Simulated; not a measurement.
The system is CrCl3.

```
CELL_PARAMETERS angstrom
2.99806 1.73093 5.96174
-2.99806 1.73093 5.96174
0.00000 -3.46186 5.96174
ATOMIC_POSITIONS crystal
Cr 0.33347 0.33347 0.33347
Cr 0.66653 0.66653 0.66653
Cl 0.92562 0.28101 0.56935
Cl 0.43065 0.07438 0.71899
Cl 0.07438 0.71899 0.43065
Cl 0.28101 0.56935 0.92562
Cl 0.71899 0.43065 0.07438
Cl 0.56935 0.92562 0.28101
```

The cell is a database's computed one.

Base run:

* Program: an electronic-structure code
* Functional: PBEsol
* Potentials or basis: built-in PAW
* Cutoff: 420 eV
* Density cutoff: 1680 eV
* k mesh: 6 × 6 × 6
* Occupations: fermi-dirac, width 0.05 eV
* Spin: collinear spin, ferromagnetic start
* Starting moments: [3.0, 3.0, 0.0, 0.0, 0.0, 0.0, 0.0, 0.0] μB
* Hubbard terms: Cr d U = 8 eV

Its results: band gap on the k mesh 2.13 eV, indirect (least direct gap 2.15 eV); pressure 2.6 GPa; net moment 6.00 μB per cell; site moments Cr +3.08; Cl -0.15 μB; largest force 0.384 eV/Å.

Question: The run is repeated on the same cell with these changes: hubbard terms from Cr d U = 8 eV to none; hubbard projectors from ortho-atomic (the default) to none. What comes out?

Answer: Band gap on the k mesh 1.57 eV, indirect (least direct gap 1.62 eV); pressure -1.9 GPa; net moment 6.00 μB per cell; site moments Cr +2.65; Cl -0.01 μB; largest force 0.330 eV/Å.

The U term pushes filled and empty states of the shell apart.

Caveats: only a ferromagnetic start was run, and an antiferromagnetic order may lie lower in energy; the PAW data sets come from PBE, with cores solved anew for the run's functional, which leaves a small shift of forces and pressure; the density of states is complete only up to the lowest level of the last band computed; the magnetic or orbital state may not be the lowest (some runs).

A k mesh can miss the band edges.

Not every run made on this cell is shown here.

Of two timed runs behind this (inputs of 8 atoms), the shorter took 52 s of wall time and the longer 83 s, on 4 threads of Arm Neoverse V2. Launch command: `dft run input.yaml --threads 4 --pin off --max-ram 11264MiB --backend cpu --events-out ev --progress --plain --runs-dir out`. The hosts were shared, so the times are rough. The program was a development build.
